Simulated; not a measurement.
**Bi2O3: a line through a two-coordinate scan**

Aim: follow the energy of Bi₂O₃ (P-3m1, No. 164; 5 atoms in the cell) along one coordinate, volume per atom, with the other held at c/a of the conventional cell = 1.664.

Program: an electronic-structure code. Level of theory: DFT PBEsol, scalar-relativistic, plane waves, PAW. These are calculated values, not measurements.

17 further runs of the same task are left out: 17 set aside as unsound or not needed.

### Step 1. The structure to begin with

It takes space group P-3m1 (No. 164, trigonal). Conventional cell: a = 3.848 Å, b = 3.848 Å, c = 5.909 Å, α = 90.00°, β = 90.00°, γ = 120.00°. Bi (site symmetry 3m) has 7 O at 2.30 to 2.64 Å as nearest neighbours. Around O (site symmetry 3m) lie 4 Bi at 2.30 to 2.34 Å. Around O (site symmetry -3m) lie 6 Bi at 2.64 Å.

As a file:

```
Bi O
1.0
     3.84788    0.00000    0.00000
    -1.92394    3.33236    0.00000
     0.00000    0.00000    5.90923
Bi O
2 3
Direct
  0.66667 0.33333 0.75754
  0.33333 0.66667 0.24246
  0.66667 0.33333 0.36814
  0.33333 0.66667 0.63186
  0.00000 0.00000 0.00000
```

It goes back to an entry of the Materials Project, which need not be the stable form.

This cell was relaxed beforehand with the same method: volume 15.15 Å³/atom, gap on the mesh 1.16 eV.

### Step 2. Plan of the line

The energy is mapped over volume and the cell's shape.

- volume per atom: 7 values from 13.94 to 16.37 Å³
- c/a of the conventional cell: 7 values from 1.417 to 1.664

Relaxed at each point: the atoms inside the fixed cell. Energies count from the relaxed crystal. Points are written as (first, second).

### Step 3. The run at (13.94 Å³, 1.664)

input.yaml reads:

```yaml
crystal:
  lattice:
    - [3.6437262646, 0.0, 0.0]
    - [-1.8218631323, 3.1555595096, 0.0]
    - [0.0, 0.0, 6.0627961317]
  atoms:
    - { symbol: Bi, position: [0.6666666667, 0.3333333333, 0.7575423794] }
    - { symbol: Bi, position: [0.3333333333, 0.6666666667, 0.2424576206] }
    - { symbol: O, position: [0.6666666667, 0.3333333333, 0.3681366921] }
    - { symbol: O, position: [0.3333333333, 0.6666666667, 0.6318633079] }
    - { symbol: O, position: [0.0, 0.0, 0.0] }
basis:
  ecutwfc: 520.0
kpoints:
  mp_grid: { grid: [9, 9, 6] }
hamiltonian:
  xc: pbesol
scf:
  occupations: { method: gaussian, width: 0.05 }
output:
  forces: true
  stress: true
  eigenvalues: true
relax:
  adjacent_minimum: "off"
  f_tol: 0.01
  max_steps: 30
```

Started as:

```
$ dft run input.yaml --threads 1 --pin off --max-ram 2048MiB --backend cpu --events-out ev --progress --plain --runs-dir out
```

What it wrote (excerpt; [...] marks lines left out):

```text
Warning: output.stress: scf.convergence.dr2_threshold = 1e-7 eV (the SCF's general default) is looser than the 5e-10 eV advised for a printed stress (1e-10 eV for each atom of the cell: 5). What an SCF threshold leaves in a stress goes as its square root, and in the free energy as the [...]
Warning: RAYON_NUM_THREADS=1 ignored (pool sized by the plan → 1); use --threads N
[...]
Pseudopotentials: kind: paw
Pseudopotential: Bi, paw, valence charge 15, recommended cutoff 420 eV (normal), Bi.paw
Pseudopotential: O, paw, valence charge 6, recommended cutoff 420 eV (normal), O.paw
Functional definition: PBEsol
[...]
Crystal: 5 atoms, lattice volume = 69.710 Å³
Basis set: ecut = 520 eV, 1883 PW (Γ), exchange–correlation on 60×60×96 points (8 copies of the dense FFT grid, shifted against one another)
[...]
  atom   4  O     -0.00000000     0.00000000    -0.00138888
  atom   5  O     -0.00000000     0.00000000     0.00000000
[...]
--- Stress (GPa, compression-positive) ---
       17.732650      -0.000000      -0.000000
        0.000000      17.732650       0.000000
       -0.000000       0.000000       9.140001
  P = ⅓ Tr σ = 14.8684 GPa (148.684 kbar)
--- Band table (eV; the first three rows and the last of 62) ---
[...]
--- Relaxed structure (5 steps of the walk, 5 accepted, 0 SCFs on fresh bases) ---
  F+E_penalty+E_count = -26164.46639810 eV   max|allowed force component| = 1.389e-3 eV/Å
  atoms:
    - { symbol: Bi, position: [0.6666666666666666, 0.3333333333333333, 0.7606376023277475] }
    - { symbol: Bi, position: [0.3333333333333333, 0.6666666666666666, 0.2393623976722528] }
    - { symbol: O, position: [0.6666666666666666, 0.3333333333333333, 0.37498210462703263] }
    - { symbol: O, position: [0.3333333333333333, 0.6666666666666666, 0.6250178953729674] }
    - { symbol: O, position: [-1.043338587770038e-34, -1.805557060429416e-35, -4.578015656918731e-19] }
```

It took 20 s on 1 thread of Intel Xeon 6975P-C (Granite Rapids), shared host; peak memory 0.5 GiB.

Step by step:

```
step  E - E(step 1) (eV/cell)  largest force component (eV/Å)
   1                   0.0000                          0.5278
   2                  -0.0094                          0.6862
   3                  -0.0318                          0.0706
   4                  -0.0323                          0.0339
   5                  -0.0324                          0.0014
```

Step 1 is the start.

Energy on the map's scale: 71.6 meV/atom.

### Step 4. The run at (14.35 Å³, 1.664)

Changes to input.yaml since step 3:

```diff
@@ -2,5 +2,5 @@
   lattice:
-    - [3.6437262646, 0.0, 0.0]
-    - [-1.8218631323, 3.1555595096, 0.0]
-    - [0.0, 0.0, 6.0627961317]
+    - [3.6785866674, 0.0, 0.0]
+    - [-1.8392933337, 3.185749504, 0.0]
+    - [0.0, 0.0, 6.1208003559]
   atoms:
@@ -23,2 +23,6 @@
   eigenvalues: true
+  write_density: true
+  write_potential: true
+  elf: true
+  volumetric_format: npy
 relax:
```

Started as:

```
$ dft run input.yaml --threads 1 --pin off --max-ram 2048MiB --backend cpu --events-out ev --progress --plain --runs-dir out
```

What it wrote (excerpt; [...] marks lines left out):

```text
[...]
relax step   5: F+E_penalty+E_count = -26164.62020666 eV  Δ(F+E_penalty+E_count) = -3.354e-5 eV  max|allowed force component| = 1.166e-4 eV/Å  Δτ_max = 0.0016 Å  (4 SCF iters, accepted)
SCF converged after 4 iterations
Free energy (F): -26164.620207 eV
[...]
E sigma→0 (E₀):  -26164.620207 eV
Fermi energy:    12.909409 eV
[...]
--- Forces (eV/Å), atoms counted from 1 ---
[...]
  atoms:
    - { symbol: Bi, position: [0.6666666666666665, 0.33333333333333326, 0.7590344919639286] }
    - { symbol: Bi, position: [0.33333333333333326, 0.6666666666666665, 0.2409655080360714] }
    - { symbol: O, position: [0.6666666666666665, 0.33333333333333326, 0.37437028767301495] }
    - { symbol: O, position: [0.33333333333333326, 0.6666666666666665, 0.6256297123269849] }
    - { symbol: O, position: [-7.233810787022039e-35, -1.2896966766762515e-34, 2.2673158738852334e-19] }
```

Run time: 22 s. Hardware: 1 thread of Intel Xeon 6975P-C (Granite Rapids), shared host; peak memory 0.48 GiB.

Density in a lattice plane of the grid's cell (edges 3.68 and 6.12 Å, at 0.333 of the third edge), which holds Bi and O.

Ten even steps from ' ' (0.05 e/Å³) to '@' (7.61 e/Å³):
```
                            
                ......      
              ::==++++--..  
            ..==##%%%%**::  
            ..==##@@@@**--..
            ..--**####++::  
              ..::----::    
                            
                            
                  ....      
              ..::==--::    
              ::++%%##==..  
              ::++%%##==..  
              ..::==--::    
                  ....      
                            
                            
                            
                            
                            
```
Columns run along the first of these edges and rows up along the second, over one cell in 14 and 20 even steps from the bottom left corner. Atoms in the plane (fractional): Bi at (0.67, 0.76), O at (0.67, 0.37).

ELF in the same plane.

Values, 12 rows by 8 columns:
```
0.15 0.27 0.22 0.16 0.38 0.50 0.48 0.30
0.20 0.08 0.09 0.31 0.45 0.21 0.28 0.46
0.22 0.13 0.14 0.32 0.33 0.23 0.11 0.42
0.18 0.37 0.31 0.22 0.40 0.29 0.34 0.37
0.14 0.42 0.34 0.12 0.17 0.23 0.22 0.13
0.06 0.13 0.10 0.09 0.44 0.70 0.66 0.29
0.14 0.08 0.08 0.30 0.79 0.65 0.74 0.70
0.18 0.26 0.23 0.29 0.78 0.61 0.73 0.67
0.22 0.38 0.35 0.19 0.46 0.73 0.69 0.31
0.20 0.28 0.27 0.16 0.10 0.17 0.14 0.09
0.15 0.21 0.19 0.12 0.05 0.03 0.03 0.06
0.23 0.40 0.35 0.15 0.12 0.22 0.19 0.11
```
Columns run along the first of these edges and rows up along the second, over one cell in 8 and 12 even steps from the bottom left corner. Atoms in the plane (fractional): Bi at (0.67, 0.76), O at (0.67, 0.37).

Both are smooth fields of the valence electrons: close to the nuclei they are not physical.

Outside the cores ELF peaks at 0.84 in the shell around O, 0.7 Å from O.

Energy on the map's scale: 40.8 meV/atom.

### Step 5. The run at (14.75 Å³, 1.664)

Changes to input.yaml since step 4:

```diff
@@ -2,5 +2,5 @@
   lattice:
-    - [3.6785866674, 0.0, 0.0]
-    - [-1.8392933337, 3.185749504, 0.0]
-    - [0.0, 0.0, 6.1208003559]
+    - [3.7127985893, 0.0, 0.0]
+    - [-1.8563992947, 3.2153778975, 0.0]
+    - [0.0, 0.0, 6.1777255728]
   atoms:
@@ -23,6 +23,2 @@
   eigenvalues: true
-  write_density: true
-  write_potential: true
-  elf: true
-  volumetric_format: npy
 relax:
```

Started as:

```
$ dft run input.yaml --threads 1 --pin off --max-ram 2048MiB --backend cpu --events-out ev --progress --plain --runs-dir out
```

What it wrote (excerpt; [...] marks lines left out):

```text
Warning: output.stress: scf.convergence.dr2_threshold = 1e-7 eV (the SCF's general default) is looser than the 5e-10 eV advised for a printed stress (1e-10 eV for each atom of the cell: 5). What an SCF threshold leaves in a stress goes as its square root, and in the free energy as the [...]
Warning: RAYON_NUM_THREADS=1 ignored (pool sized by the plan → 1); use --threads N
[...]
[... 3 set-up lines as earlier in the session ...]
[...]
--- Band table (eV; the first three rows and the last of 62) ---
[...]
--- Relaxed structure (5 steps of the walk, 5 accepted, 0 SCFs on fresh bases) ---
  F+E_penalty+E_count = -26164.71296997 eV   max|allowed force component| = 8.257e-4 eV/Å
  atoms:
    - { symbol: Bi, position: [0.6666666666666666, 0.3333333333333333, 0.7574119868831753] }
    - { symbol: Bi, position: [0.3333333333333333, 0.6666666666666666, 0.24258801311682454] }
    - { symbol: O, position: [0.6666666666666666, 0.3333333333333333, 0.3738436870377484] }
    - { symbol: O, position: [0.3333333333333333, 0.6666666666666666, 0.6261563129622514] }
    - { symbol: O, position: [-3.217439749881552e-35, 3.593848074750033e-35, -9.82810274488602e-20] }
```

Wall time 18 s (1 thread of Intel Xeon 6975P-C (Granite Rapids), shared host); peak memory 0.51 GiB.

Relaxation path:

| step | energy from step 1 (eV/cell) | largest force component (eV/Å) |
| --- | --- | --- |
| 1 | 0.0000 | 0.3373 |
| 2 | -0.0086 | 0.2396 |
| 3 | -0.0120 | 0.0401 |
| 4 | -0.0121 | 0.0008 |
| 5 | -0.0121 | 0.0008 |

Step 1 is the start.

That is 22.2 meV/atom from the zero.

[end of part 1 of 2]
